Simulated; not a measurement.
# CoPdO2 (R-3m): further runs

Aim: see how the results for CoPdO2 move with the level of theory and the settings. Levels: PBE, LDA. Tasks: band structure, elastic constants, phonons.

Everything below comes from runs of the program. Logs are shortened: lines on timing, memory, paths and dates and some standing lists are left out, and cuts for length are marked.

### Step 1. Starting point

It takes space group R-3m (No. 166, trigonal). The conventional cell has a = 2.863 Å, b = 2.863 Å, c = 17.873 Å, α = 90.00°, β = 90.00°, γ = 120.00°. Around Pd (site symmetry -3m) lie 2 O at 2.01 Å. Around Co (site symmetry -3m) lie 6 O at 1.92 Å. Around O (site symmetry 3m) lie 3 Co at 1.92 Å and 1 Pd at 2.01 Å.

The cell is a database's computed one.

### Step 2. Band structure, PBE, collinear spin, ferromagnetic start

input.yaml reads:

```yaml
crystal:
  lattice:
    - [1.4316899074, 0.8265865534, 5.9577715763]
    - [-1.4316899074, 0.8265865534, 5.9577715763]
    - [0.0, -1.6531731068, 5.9577715763]
  atoms:
    - { symbol: Pd, position: [0.0, 0.0, 0.0] }
    - { symbol: Co, position: [0.5, 0.5, 0.5], spin: 2.0 }
    - { symbol: O, position: [0.112476, 0.112476, 0.112476] }
    - { symbol: O, position: [0.887524, 0.887524, 0.887524] }
hamiltonian:
  xc: pbe
  pseudopotentials: { kind: paw }
magnetization:
  spin_polarized: true
kpoints:
  mp_grid: { grid: [11, 11, 11] }
  band_path:
    path:
      - [[0.0, 0.0, 0.0], [0.5, 0.0, 0.0], [0.5, 0.1794993571, -0.1794993571]]
      - [[0.8205006429, 0.5, 0.1794993571], [0.5, 0.5, 0.5], [0.0, 0.0, 0.0], [0.3397496785, 0.0, -0.3397496785]]
      - [[0.6602503215, 0.3397496785, 0.0], [0.5, 0.5, 0.0], [0.6602503215, 0.6602503215, 0.1794993571], [0.5, 0.5, 0.5]]
      - [[0.5, 0.0, 0.0], [0.8205006429, 0.3397496785, 0.3397496785]]
    npoints: 14
scf:
  occupations: { method: fermi_dirac, width: 0.05 }
  n_extra_bands: 10
output:
  forces: true
  stress: true
  eigenvalues: true
  fatbands: false
```

Potentials or basis: built-in PAW.

Command:

```bash
dft run input.yaml --threads 2 --pin off --max-ram 5632MiB --backend cpu --events-out ev --progress --plain --runs-dir out
```

The program printed:

```text
Warning: RAYON_NUM_THREADS=2 ignored (pool sized by the plan → 2); use --threads N
basis.fft_grid_basis auto: the FFT boxes are laid along the combinations [[1, 0, -1], [0, 1, -1], [0, 0, 1]] of the cell's own vectors, 2.863, 2.863 and 6.183 Å long. The dense box has 20×20×45 points. Along the cell's own vectors, as sized, it would have 45×45×45, 5.06 times as many. Of the 12 symmetry operations that the crystal satisfies within crystal.symmetry.tolerance (time reversal apart; of a slab, those that keep its plane) the dense box along the cell's own vectors carries 12, and the one as laid loses 8 of those. basis.fft_grid_basis: typed keeps the cell's own vectors: state it where this run's energies or levels are differenced outside the engine with another run's, or held beside a run that keeps those vectors.
scf.n_extra_bands = 10 over 24 filled bands (N_el = 47.0): the run solves 34 bands
Engine: dft, x86_64-unknown-linux-gnu
Pseudopotentials: kind: paw
Pseudopotential: Pd, paw, valence charge 18, recommended cutoff 420 eV (normal), Pd.paw
Pseudopotential: Co, paw, valence charge 17, recommended cutoff 420 eV (normal), Co.paw
Pseudopotential: O, paw, valence charge 6, recommended cutoff 420 eV (normal), O.paw
Functional definition: PBE
  parameter kappa = 0.804
  parameter beta = 0.06672455060314922
  exchange = pbe_x(kappa = kappa, mu = beta*pi^2/3)
  correlation = pbe_c(beta = beta)
Crystal: 4 atoms, lattice volume = 42.303 Å³
Basis set: ecut = 420 eV, 829 PW (Γ), FFT grids on a1−a3, a2−a3, a3, exchange–correlation on 40×40×90 points (8 copies of the dense FFT grid, shifted against one another)
Bands: 34, of which v1, the nominal top of the filled ones, is band 24 counted from 1 (23 counted from 0)
Symmetry: 12 space group operations
Space group: R-3m (ITA 166), of the structure as read, at distance tolerance 3.5e-5 Å
Magnetic group: BNS 166.97 (UNI 1327), of the structure as read, at distance tolerance 3.5e-5 Å
k-points: 146 of 1331
Non-local potential: Pd, projectors of the file, l = 0: 2, l = 1: 2, l = 2: 2, l = 3: 1
Non-local potential: Co, projectors of the file, l = 0: 3, l = 1: 2, l = 2: 3, l = 3: 1
Non-local potential: O, projectors of the file, l = 0: 2, l = 1: 2, l = 2: 1
PAW form: soft (Blöchl's): semilocal exchange-correlation on the pseudo side does not see the compensation charge
PAW one-centre angular grid: Pd, 590 points (default); XC on 64 Gauss nodes
PAW one-centre angular grid: Co, 590 points (default); XC on 64 Gauss nodes
PAW one-centre angular grid: O, 110 points (default); XC on 64 Gauss nodes
Initial density: superposition of atomic densities (chi_scale 0.1, normalization cell, long waves kept (reshape's long-wave potential 0.33 eV rms))
Starting moments: Σ|m| = 2 μB on 1 of 4 sites
Initial wavefunctions: pseudopotential atomic-orbital guess
Functional: x = pbe(κ = 0.804, μ = 0.2195149727645171), c = pbe(β = 0.06672455060314922)
SCF iter   1: F=—  HF=-13230.858562 eV  |F-HF|=—  |Δ(HF+E_count)|=         —  Δρ=1.87e-1 (↑7.82e-2 ↓1.87e-1)  dr2=1.70e1  dr2_m=4.53e0  M=0.306 μB ∫|m|=0.518 μB  β_m=0.30  ethr=3.10e-3  ⟨swp⟩=5.3  Hψ=39031  notcnv=0  defer=10
Mixer restart at iter 1: flushing history
preconditioner: auto → Kerker (q_TF=auto, 2.777 Å⁻¹)  [metal: Δε(μ)=0.004 eV  Ē_g=14.623 eV  σ=0.050 eV  W_gap=0.02  n_scr=16 (ndim 8)  ℏωp=31.8 eV  f_vac=0.000  D(μ)=2.86/eV (n_scr^D=30)]
spin=Collinear: Kerker preconditioning applied to the charge; magnetization (m = ρ↑ − ρ↓) channel mixes plain (no charge-response kernel on spin).
SCF iter   2: F=—  HF=-13232.291012 eV  |F-HF|=—  |Δ(HF+E_count)|=    1.43e0  Δρ=1.16e-1 (↑1.04e-1 ↓1.16e-1)  dr2=1.86e0  dr2_m=3.98e0  M=0.009 μB ∫|m|=0.192 μB  β_m=0.52  ethr=3.10e-3  ⟨swp⟩=2.4  Hψ=21539  notcnv=0  defer=837
preconditioner: auto → none  [insulator: Δε(μ)=0.180 eV  Ē_g=14.853 eV  σ=0.050 eV  W_gap=0.70  n_scr=16 (ndim 8)  ℏωp=31.8 eV  f_vac=0.000  D(μ)=0.34/eV (n_scr^D=2)  ε∞_Penn≈5.6]
SCF iter   3: F=—  HF=-13232.740294 eV  |F-HF|=—  |Δ(HF+E_count)|=   4.49e-1  Δρ=7.67e-2 (↑7.67e-2 ↓7.11e-2)  dr2=1.66e1  dr2_m=3.22e-2  M=0.532 μB ∫|m|=0.626 μB  β_m=0.44  ethr=3.10e-3  ⟨swp⟩=2.0  Hψ=17525  notcnv=0  defer=986
SCF iter   4: F=—  HF=-13232.477655 eV  |F-HF|=—  |Δ(HF+E_count)|=   2.63e-1  Δρ=3.65e-2 (↑3.65e-2 ↓2.69e-2)  dr2=2.34e0  dr2_m=6.60e-2  M=0.013 μB ∫|m|=0.066 μB  β_m=0.37  ethr=3.10e-3  ⟨swp⟩=3.1  Hψ=18418  notcnv=0  defer=826
SCF iter   5: F=—  HF=-13232.283588 eV  |F-HF|=—  |Δ(HF+E_count)|=   1.94e-1  Δρ=3.09e-2 (↑3.09e-2 ↓8.59e-3)  dr2=5.92e-1  dr2_m=6.44e-2  M=0.002 μB ∫|m|=0.053 μB  β_m=0.34  ethr=3.10e-3  ⟨swp⟩=2.0  Hψ=13864  notcnv=0  defer=1333
SCF iter   6: F=—  HF=-13232.297847 eV  |F-HF|=—  |Δ(HF+E_count)|=   1.43e-2  Δρ=1.99e-2 (↑1.99e-2 ↓4.95e-3)  dr2=2.31e-1  dr2_m=4.08e-2  M=0.001 μB ∫|m|=0.045 μB  β_m=0.67  ethr=1.26e-3  ⟨swp⟩=2.0  Hψ=11619  notcnv=0  defer=1333
SCF iter   7: F=—  HF=-13232.311184 eV  |F-HF|=—  |Δ(HF+E_count)|=   1.33e-2  Δρ=4.57e-3 (↑3.76e-3 ↓4.57e-3)  dr2=2.24e-2  dr2_m=1.95e-4  M=-0.000 μB ∫|m|=0.010 μB  β_m=0.61  ethr=4.92e-4  ⟨swp⟩=2.1  Hψ=13734  notcnv=0  defer=1306
SCF iter   8: F=—  HF=-13232.310455 eV  |F-HF|=—  |Δ(HF+E_count)|=   7.29e-4  Δρ=1.00e-3 (↑8.64e-4 ↓1.00e-3)  dr2=9.59e-4  dr2_m=5.41e-5  M=-0.000 μB ∫|m|=0.006 μB  β_m=0.60  ethr=4.77e-5  ⟨swp⟩=2.8  Hψ=17708  notcnv=0  defer=1305
SCF iter   9: F=—  HF=-13232.310517 eV  |F-HF|=—  |Δ(HF+E_count)|=   6.23e-5  Δρ=4.48e-4 (↑1.52e-4 ↓4.48e-4)  dr2=2.52e-5  dr2_m=2.73e-5  M=-0.000 μB ∫|m|=0.003 μB  β_m=0.73  ethr=2.04e-6  ⟨swp⟩=2.2  Hψ=13303  notcnv=0  defer=1305
SCF iter  10: F=—  HF=-13232.311006 eV  |F-HF|=—  |Δ(HF+E_count)|=   4.89e-4  Δρ=2.27e-4 (↑2.27e-4 ↓1.50e-4)  dr2=1.63e-5  dr2_m=1.08e-5  M=0.000 μB ∫|m|=0.002 μB  β_m=0.77  ethr=5.36e-8  ⟨swp⟩=2.0  Hψ=16649  notcnv=0  defer=1305
SCF iter  11: F=—  HF=-13232.311005 eV  |F-HF|=—  |Δ(HF+E_count)|=   1.20e-6  Δρ=4.91e-5 (↑3.81e-5 ↓4.91e-5)  dr2=1.93e-6  dr2_m=5.79e-7  M=0.000 μB ∫|m|=0.000 μB  β_m=0.67  ethr=3.46e-8  ⟨swp⟩=2.5  Hψ=15235  notcnv=0  defer=1305
SCF iter  12: F=—  HF=-13232.311004 eV  |F-HF|=—  |Δ(HF+E_count)|=   4.49e-7  Δρ=2.41e-5 (↑2.40e-5 ↓2.41e-5)  dr2=1.09e-6  dr2_m=1.03e-8  M=0.000 μB ∫|m|=0.000 μB  β_m=0.59  ethr=4.11e-9  ⟨swp⟩=2.0  Hψ=13434  notcnv=0  defer=1305
SCF iter  13: F=—  HF=-13232.311004 eV  |F-HF|=—  |Δ(HF+E_count)|=   8.03e-8  Δρ=7.58e-6 (↑6.78e-6 ↓7.58e-6)  dr2=9.84e-8  dr2_m=2.71e-9  M=0.000 μB ∫|m|=0.000 μB  β_m=0.54  ethr=2.31e-9  ⟨swp⟩=1.9  Hψ=10465  notcnv=0  defer=1305
SCF iter  14: F=—  HF=-13232.311004 eV  |F-HF|=—  |Δ(HF+E_count)|=   4.53e-9  Δρ=5.78e-6 (↑5.78e-6 ↓4.79e-6)  dr2=2.90e-8  dr2_m=8.76e-10  M=0.000 μB ∫|m|=0.000 μB  β_m=0.45  ethr=2.09e-10  ⟨swp⟩=1.0  Hψ=9931  notcnv=0  defer=1305
SCF iter  15: F=—  HF=-13232.311004 eV  |F-HF|=—  |Δ(HF+E_count)|=   1.95e-9  Δρ=1.56e-6 (↑1.56e-6 ↓1.47e-6)  dr2=1.38e-9  dr2_m=4.26e-10  M=0.000 μB ∫|m|=0.000 μB  β_m=0.50  ethr=6.17e-11  ⟨swp⟩=2.2  Hψ=12500  notcnv=0  defer=1305
SCF iter  16: F=—  HF=-13232.311004 eV  |F-HF|=—  |Δ(HF+E_count)|=  2.91e-10  Δρ=1.39e-6 (↑1.39e-6 ↓1.37e-6)  dr2=2.87e-9  dr2_m=5.22e-11  M=0.000 μB ∫|m|=0.000 μB  β_m=0.65  ethr=2.94e-12  ⟨swp⟩=6.9  Hψ=37171  notcnv=0
SCF iter  17: F=-13232.311004 eV  HF=-13232.311004 eV  |F-HF|=5.64e-11  |Δ(HF+E_count)|=  1.71e-10  Δρ=2.29e-7 (↑2.08e-7 ↓2.29e-7)  dr2=6.66e-11  dr2_m=2.74e-12  M=0.000 μB ∫|m|=0.000 μB  ethr=2.94e-12  ⟨swp⟩=2.0  Hψ=17980  notcnv=0
SCF 1 converged in 17 iterations: F = -13232.311004 eV  dr2 = 6.66e-11
WARN: the starting moments were not kept: the SCF closed with an absolute magnetisation of 2.1e-6 μB, where they sum to 2 μB in size (1 site). That is at most 0.1 of that sum. Measured as dr2_m measures the in/out step, that magnetisation stands 1.8e-12 eV from none, at or under the dr2_threshold of 1.0e-7 eV: it is no larger than a step whose dr2_m would equal this threshold. The system may hold no moment; this SCF shows only that its start led to no more than that. To try another start: raise the starting moments (crystal.atoms[].spin, magnetization.per_species, magnetization.initial_magnetization, or on a non-collinear deck that types none of these the spinor_matrix: blocks that start its atoms; where the total moment is fixed, keep their sum and leave initial_magnetization as it is; typed ones take the place of any that the run laid by itself, positive ones on a crystal's lanthanoids without a Hubbard term where scf.initial_density.shell_occupations: [] is typed) or, if the notice of its spin-set hold's release reads "site moments contracting" or "site moments show no strong build", lengthen the hold (scf.mixing.spin_hold: { on: { confirm: 4 } }). Each may lead to a state that holds a moment. A second SCF, from the converged charge density, with the starting moments and any scf.initial_density.shell_occupations laid on it anew, would have followed, and was not run: the deck does not ask for one (magnetization.retry_lost_moments is false, the default). To let it run, set magnetization.retry_lost_moments: true and run the deck again, where that key's refused combinations let it; where memory then withholds it, that run's warning says so.
NSCF: frozen V_eff on 130 k-points
SCF converged after 17 iterations
Magnetization: 0.0000 μB (23.5000 up, 23.5000 down)
Absolute magnetization: 0.0000 μB (∫|ρ↑−ρ↓|, with the PAW one-centre terms)
Spin contamination: 0.0000 ħ² per cell (⟨S²⟩ above its minimum at these occupations)
Per-site moments (μB) at R_I (Å): [(3.6547678933507476e-7, 0.8292565658221992), (-7.497816440583373e-9, 0.7903550643110046), (-2.397177795089525e-7, 0.7903550643110046), (-2.397177795226844e-7, 0.7903550643110047)]
Free energy (F): -13232.311004 eV
Harris-Foulkes:  -13232.311004 eV  (|F-HF|=5.64e-11)
Internal energy: -13232.308615 eV  (E = F + TS)
E sigma→0 (E₀):  -13232.309810 eV
Entropy (-TS):   -0.002389 eV (-0.597 meV/atom)
Fermi energy:    14.130800 eV
--- Per-component energies (eV) ---
  E_band       = -514.657557
  E_kinetic    = 1311.241808
  E_local      = -6092.916816  (includes V_loc(G=0)·N_el)
  E_nonlocal   = 768.251706
  E_hartree    = 2491.401359
  E_xc         = -472.551426
  E_vxc        = -601.670001  (∫ρ·V_xc dr)
  E_paw        = -5578.109274  (= ΣΔE_a)
  E_vpaw       = -882.372128  (= ΣTr[D̂ρ^β])
  E_aug_tail   = 0.004983  (compensation charges beyond the density's cutoff)
  E_ewald      = -5659.630956
  E_smearing   = -0.002389  (= −TS)
  E_closure    = 0.000000  (closes the sum)
  Σ components = -13232.311004   (vs F -13232.311004, Δ=0.00e0)
--- Forces (eV/Å), atoms counted from 1 ---
  atom   1  Pd     0.00000000    -0.00000000    -0.00000000
  atom   2  Co    -0.00000000     0.00000000     0.00000000
  atom   3  O      0.00000000    -0.00000000     0.14796200
  atom   4  O      0.00000000     0.00000000    -0.14796200
  max |Σ_I F_I| component: 5.55e-17 eV/Å
--- Stress (GPa, compression-positive) ---
       -0.926863       0.000000       0.000000
        0.000000      -0.926863      -0.000000
        0.000000      -0.000000      -1.197896
  P = ⅓ Tr σ = -1.0172 GPa (-10.172 kbar)
--- Band table (eV; the first three rows and the last of 292) ---
  k-point 0 ↑: bands = ["-81.1833", "-70.1417", "-44.4695", "-44.4695", "-44.4071", "-36.2476", "-35.5713", "-35.5713", "-6.5652", "-4.7241", "5.8682", "8.2869", "8.2869", "9.3526", "10.4238", "11.4796", "11.4796", "11.7950", "11.7950", "12.5975", "12.5975", "12.8458", "12.8458", "13.2949", "16.2971", "16.2971", "17.0960", "20.6271", "23.4087", "26.4094", "31.3941", "31.8114", "31.8114", "33.2542"]
  k-point 1 ↑: bands = ["-81.1828", "-70.1401", "-44.4747", "-44.4708", "-44.4063", "-36.2457", "-35.5873", "-35.5753", "-6.4732", "-4.7186", "5.9714", "8.0641", "8.3348", "9.5038", "10.6186", "11.0148", "11.1967", "11.7294", "11.9515", "12.5044", "12.6095", "12.9236", "13.0519", "13.3262", "16.0958", "16.2279", "17.2386", "21.0326", "23.6306", "26.7661", "30.8636", "31.0814", "32.0767", "32.9010"]
  k-point 2 ↑: bands = ["-81.1815", "-70.1358", "-44.4886", "-44.4741", "-44.4042", "-36.2406", "-35.6300", "-35.5859", "-6.2152", "-4.7075", "6.2519", "7.6523", "8.4646", "9.4965", "10.3965", "10.6988", "10.9181", "11.6490", "12.2175", "12.3481", "12.6011", "13.0389", "13.4078", "13.4298", "15.7010", "16.0664", "17.5247", "22.0093", "24.2336", "27.6852", "29.2655", "29.6570", "32.0451", "32.6882"]
  k-point 145 ↓: bands = ["-81.1828", "-70.1401", "-44.4747", "-44.4707", "-44.4063", "-36.2457", "-35.5873", "-35.5752", "-6.3196", "-4.9579", "7.1343", "7.8575", "8.4415", "9.0304", "9.7311", "10.4102", "10.7048", "11.7176", "11.9449", "12.6944", "12.7542", "13.3605", "13.5529", "13.8203", "15.7852", "15.9627", "18.3528", "19.9029", "23.8877", "26.4789", "30.5517", "32.3740", "32.5593", "32.7437"]
```

Run time: 48 s. Hardware: 2 threads of Intel Xeon at 2.50GHz (Skylake/Cascade Lake), shared host; peak memory 0.59 GiB.

What came out:

- Free energy: -13232.3110 eV
- Pressure: -1.0 GPa
- Largest force: 0.148 eV/Å
- Band gap on the k mesh: none (metal or under the smearing width)
- Net moment: 0.00 μB per cell
- Absolute moment: 0.00 μB per cell

Forces on the atoms (eV/Å):
```
Pd   0.000  0.000  0.000
Co   0.000  0.000  0.000
O    0.000  0.000  0.148
O    0.000  0.000 -0.148
```

Levels at the corners of the path, in eV from the Fermi level:
Spin up:
| point | band 21 | band 22 | band 23 | band 24 | band 25 | band 26 |
| --- | --- | --- | --- | --- | --- | --- |
| Γ | -1.53 | -1.28 | -1.28 | -0.84 | 2.17 | 2.17 |
| L | -0.86 | -0.61 | -0.22 | 0.91 | 1.41 | 1.76 |
| B1 | -1.12 | -0.97 | -0.55 | 0.58 | 1.43 | 1.81 |
| B | -1.12 | -0.97 | -0.55 | 0.58 | 1.43 | 1.81 |
| Z | -1.41 | -0.64 | -0.64 | -0.39 | 1.88 | 1.88 |
| Γ | -1.53 | -1.28 | -1.28 | -0.84 | 2.17 | 2.17 |
| X | -1.12 | -0.97 | -0.53 | 0.56 | 1.44 | 1.78 |
| Q | -1.12 | -0.97 | -0.53 | 0.56 | 1.44 | 1.78 |
| F | -0.86 | -0.67 | -0.22 | 0.27 | 2.06 | 2.15 |
| P1 | -0.86 | -0.67 | -0.23 | 0.37 | 1.98 | 2.01 |
| Z | -1.41 | -0.64 | -0.64 | -0.39 | 1.88 | 1.88 |
| L | -0.86 | -0.61 | -0.22 | 0.91 | 1.41 | 1.76 |
| P | -0.86 | -0.67 | -0.23 | 0.37 | 1.98 | 2.01 |
Spin down:
```
point  band 20  band 21  band 22  band 23  band 24  band 25  band 26  band 27
    Γ    -1.53    -1.53    -1.28    -1.28    -0.84     2.17     2.17     2.97
    L    -1.18    -0.86    -0.61    -0.22     0.91     1.41     1.76     3.63
   B1    -1.77    -1.12    -0.97    -0.55     0.58     1.43     1.81     7.18
    B    -1.77    -1.12    -0.97    -0.55     0.58     1.43     1.81     7.18
    Z    -1.41    -1.41    -0.64    -0.64    -0.39     1.88     1.88     4.19
    Γ    -1.53    -1.53    -1.28    -1.28    -0.84     2.17     2.17     2.97
    X    -1.77    -1.12    -0.97    -0.53     0.56     1.44     1.78     7.46
    Q    -1.77    -1.12    -0.97    -0.53     0.56     1.44     1.78     7.46
    F    -1.37    -0.86    -0.67    -0.22     0.27     2.06     2.15     3.65
   P1    -1.36    -0.86    -0.67    -0.23     0.37     1.98     2.01     3.61
    Z    -1.41    -1.41    -0.64    -0.64    -0.39     1.88     1.88     4.19
    L    -1.18    -0.86    -0.61    -0.22     0.91     1.41     1.76     3.63
    P    -1.36    -0.86    -0.67    -0.23     0.37     1.98     2.01     3.61
```

Caveat: the starting moments collapsed, and a magnetic state may lie lower; the pressure holds a Pulay correction of +0.7 GPa for the finite cutoff; semilocal functionals often make such compounds metallic where correlation or magnetic order opens a gap, which also shifts bond lengths; the starting moments weren't kept. With open d or f shells a metallic result of PBE can be an artefact of self-interaction; +U or a hybrid may open a gap.

[end of part 1 of 3]
